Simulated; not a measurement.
# GaIr: levels with and without spin–orbit coupling

```
Ga Ir
1.0
     3.02850    0.00000    0.00000
     0.00000    3.02850    0.00000
     0.00000    0.00000    3.02850
Ga Ir
1 1
Cartesian
  0.0000 0.0000 0.0000
  1.5143 1.5143 1.5143
```

Atom numbers follow the list: Ga1, Ir2.

The cell is the one relaxed in the Materials Project (mp-11388), not relaxed further here; entries there can be hypothetical.

Levels of theory: DFT, PBEsol, all-electron LAPW, scalar-relativistic; DFT, PBEsol, all-electron LAPW, Dirac equation with spin-orbit coupling.

Sampling and basis: a Γ-centred 12×12×12 k mesh, Fermi–Dirac smearing of 0.08 eV, basis error target 1 meV/atom, no spin polarisation.

Levels between -4 and 3 eV, each run counted from its own valence-band top where it has a gap, else its Fermi level. Scalar levels are listed once for both spins; with the coupling every spinor state is counted. Levels near the edges of the range can cross them.

(1) At Γ (0.000, 0.000, 0.000) the scalar-relativistic levels are -1.43 (×3). What are they with spin–orbit coupling?

(2) At M (0.500, 0.500, 0.000) the scalar-relativistic levels are -3.40 (×2), -2.59 (×2), -0.18, 2.79. What are they with spin–orbit coupling?

(3) At R (0.500, 0.500, 0.500) the scalar-relativistic levels are -1.73, -0.08 (×2). What are they with spin–orbit coupling?

Results:

(1) -1.68 (×4), -0.93 (×2), 2.95 (×2).

(2) -3.81 (×2), -3.17 (×2), -2.81 (×2), -2.48 (×2), -0.21 (×2), 2.79 (×2).

(3) -1.76 (×2), -0.14 (×4), 2.06 (×2).

Time and hardware: of two timed runs behind this (inputs of 2 atoms), the shorter needed 44 s of wall time and the longer 3.2 min, on one thread of Arm Neoverse V1 (where recorded). Launch command: `dft run input.yaml --threads 1 --pin off --max-ram 2048MiB --backend cpu --events-out ev --progress --plain --runs-dir out`. Some hosts were shared with other jobs. The program was a development build.
